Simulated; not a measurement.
**GaHO2 under changes of volume**

One of the cells (7.869 Å³/atom); the others are scaled copies at fixed shape and fractional positions:

```
CELL_PARAMETERS angstrom
2.96465 0.00000 0.00000
0.00000 4.33356 0.00000
0.00000 0.00000 4.90007
ATOMIC_POSITIONS crystal
Ga 0.00000 0.77525 0.00125
Ga 0.50000 0.22475 0.50125
O 0.50000 0.00880 0.85026
O 0.00000 0.99120 0.35026
O 0.50000 0.49504 0.14305
O 0.00000 0.50496 0.64305
H 0.00000 0.69493 0.51875
H 0.50000 0.30507 0.01875
```

The cell comes from a database or a generator and needn't be the stable form of this composition.

| Property | Result |
| --- | --- |
| Program | unnamed code |
| Functional | PBE |
| Potentials or basis | all-electron LAPW, scalar-relativistic |
| Cutoff | 749 eV (chosen from the basis error) |
| Basis error allowed | 0.001 eV/atom |
| k mesh | 9 × 6 × 6 |
| Occupations | fermi-dirac, width 0.05 eV |
| Spin | no spin polarisation |

```tsv
volume (Å³/atom)	energy over the lowest point (meV/atom)	pressure (GPa)	gap on the mesh (eV)	largest force (eV/Å)
7.397	51.95	23.4	4.12	0.863
7.554	31.82	17.7	3.87	0.633
7.712	17.07	12.5	3.64	0.416
7.869	?	?	?	?
8.027	1.61	3.6	3.21	0.084
8.184	0.00	-0.2	3.01	0.203
8.341	1.94	-3.7	2.81	0.369
```

Problem. What does the run at 7.869 Å³/atom give?

Solution. Energy over the lowest point 7.15 meV/atom; pressure 7.8 GPa; gap on the mesh 3.42 eV; largest force 0.211 eV/Å.

Worked out: A Birch-Murnaghan fit of order 3 (a polynomial in V^(-2/3)) to the other rows has its minimum at 8.17 Å³/atom with B0 = V·E''(V) = 188 GPa and B' = 4.4 at fixed shape and positions, which overstates the stiffness. It gives 7.17 meV/atom at 7.869 Å³/atom, against the run's 7.15, and -dE/dV = 7.8 GPa, against 7.8. A straight line through the other rows of the gap, of slope -10.8 eV per unit of ln V (its deformation potential), gives 3.43 eV, against the run's 3.42.

Energies are extrapolated to zero smearing.

Spin-orbit coupling on Ga is left out.

Timing: 7 timed runs behind this (PBE single point; inputs of 8 atoms) took 2 to 2.2 min of wall time each (median 2.1 min), on 4 threads of Intel Xeon at 2.7 GHz. Launch command: `dft run input.yaml --threads 4 --pin off --max-ram 12288MiB --backend cpu --events-out ev --progress --plain --runs-dir out`. The hosts were shared, so the times are rough. The program was a development build.
